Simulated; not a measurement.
In2Au:

```
Au In
1.0
     0.00000    3.25100    3.25100
     3.25100    0.00000    3.25100
     3.25100    3.25100    0.00000
Au In
1 2
Direct
  0.00000 0.00000 0.00000
  0.75000 0.75000 0.75000
  0.25000 0.25000 0.25000
```

- Program: an electronic-structure code
- Task: relaxation of cell and atoms
- Functional: RPBE
- Dispersion: D3(BJ)
- Potentials or basis: built-in PAW
- Cutoff: 420 eV (not typed: the program's choice for these potentials)
- k mesh: 7 × 7 × 7
- Occupations: fermi-dirac, width 0.05 eV
- Spin: no spin polarisation

At the start: volume 22.91 Å³/atom.

Question: How do energy, volume and symmetry change on relaxing?

Answer: It ends after 5 steps and the volume is 20.17 Å³/atom (-11.9 %); space group Fm-3m (No. 225, to 0.05 Å).

The path:
```tsv
step	energy change (eV)	largest force (eV/Å)	volume (Å³)
1	0.0000	0.0000	68.72
2	-0.3346	0.0000	59.15
3	-0.3453	0.0000	61.04
4	-0.3475	0.0000	60.52
5	-0.3433	0.0000	60.52
```

Final structure:
```cif
data_structure
_symmetry_space_group_name_H-M 'P 1'
_symmetry_Int_Tables_number 1
_cell_length_a 4.4070
_cell_length_b 4.4070
_cell_length_c 4.4070
_cell_angle_alpha 60.000
_cell_angle_beta 60.000
_cell_angle_gamma 60.000
_cell_volume 60.52
loop_
_atom_site_label
_atom_site_type_symbol
_atom_site_fract_x
_atom_site_fract_y
_atom_site_fract_z
_atom_site_occupancy
Au1 Au 0.00000 0.00000 0.00000 1
In1 In 0.75000 0.75000 0.75000 1
In2 In 0.25000 0.25000 0.25000 1
```

Caveat: the plane-wave basis is chosen anew once the cell has moved, so the energies of steps on either side of that aren't comparable; the volume moved by -12 % from the deposited cell, more than functionals usually miss; the PAW data sets come from PBE, with cores solved anew for the run's functional, which leaves a small shift of forces and pressure.

Run time: the RPBE+D3(BJ) cell relaxation behind this (3 atoms in its input) took 3.6 s on 2 threads of Intel Xeon Platinum 8488C (Sapphire Rapids), with a peak memory of 0.44 GiB. Launch command: `dft run input.yaml --threads 2 --pin off --max-ram 5632MiB --backend cpu --events-out ev --progress --plain --runs-dir out`. The host was shared, so the time is rough. The program was a development build.
